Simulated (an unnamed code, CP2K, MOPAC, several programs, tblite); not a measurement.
Energy against volume for an 8-atom cell of BeSiP2 (I-42d) from a materials database, at fixed shape and fractional coordinates, computed by several methods (PBE and r2SCAN, where shown, with plane waves in the unnamed code); the cell shown is that of r2SCAN. With free coordinates or axes held, a curve is too stiff, and on another method's shape its minimum isn't the method's own volume. Space group I-42d (No. 122), tetragonal; conventional cell a = 5.116 Å, c = 10.202 Å, 16.69 Å³ an atom. Be has 4 P at 2.17 Å; Si has 4 P at 2.25 Å; P has 2 Be at 2.17 Å and 2 Si at 2.25 Å. (Simulation; spin polarisation is off.) Energies count from each curve's lowest point; fits are third-order Birch-Murnaghan.

```cif
data_structure
_symmetry_space_group_name_H-M 'I-42d'
_symmetry_Int_Tables_number 122
_cell_length_a 5.1159
_cell_length_b 5.1159
_cell_length_c 10.2024
_cell_angle_alpha 90.000
_cell_angle_beta 90.000
_cell_angle_gamma 90.000
_cell_volume 267.03
loop_
_atom_site_label
_atom_site_type_symbol
_atom_site_symmetry_multiplicity
_atom_site_Wyckoff_symbol
_atom_site_fract_x
_atom_site_fract_y
_atom_site_fract_z
_atom_site_occupancy
Be1 Be 4 a 0.00000 0.00000 0.00000 1
Si1 Si 4 b 0.50000 0.50000 0.00000 1
P1 P 8 d 0.25000 0.73661 0.37500 1
```

Q: PBE/DZVP (CP2K), on the shape of the cell shown, gives
```tsv
V (Å³/atom)	E (meV/atom)
14.686	121.61
15.688	34.52
16.689	0.00
17.690	4.28
18.692	38.36
```
What equilibrium volume and bulk modulus follow?

A: V₀ = 17.05 Å³ an atom and B₀ = 96 GPa.

PBE/SZV (CP2K), on the shape of the cell shown:
```
V (Å³/atom)  E (meV/atom)
     14.686        511.05
     15.688        297.84
     16.689        151.96
     17.690         56.91
     18.692          0.00
```
The lowest point is an end point, so the minimum isn't bracketed.

PM7 (MOPAC), on the shape of the cell shown, as a cluster of 64 atoms at the zone centre:
```tsv
V (Å³/atom)	E (meV/atom)
14.686	0.00
15.688	75.82
16.689	220.96
17.690	419.37
18.692	654.47
```
The lowest point is an end point, so the minimum isn't bracketed.

Q: PBE, on the shape of its own relaxed cell, gives
```tsv
V (Å³/atom)	E (meV/atom)
15.831	20.59
16.336	4.88
16.842	0.00
17.347	4.40
17.852	16.75
```
What equilibrium volume and bulk modulus follow?

A: V₀ = 16.84 Å³ an atom and B₀ = 98 GPa.

Q: GFN2-xTB (tblite), on the shape of the cell shown, as a cluster of 64 atoms at the zone centre, gives

| V (Å³/atom) | E (meV/atom) |
| --- | --- |
| 14.686 | 190.96 |
| 15.688 | 72.75 |
| 16.689 | 15.45 |
| 17.690 | 0.00 |
| 18.692 | 14.58 |

What equilibrium volume and bulk modulus follow?

A: V₀ = 17.64 Å³ an atom and B₀ = 84 GPa.

Wall time of the runs, where recorded: PBE single point in the unnamed code (5 runs, 8 atoms), 4.2 to 4.7 s each on 2 threads. They ran on Arm Neoverse V1. The times give a sense of scale. The hosts were shared, and the unnamed code was a development build.
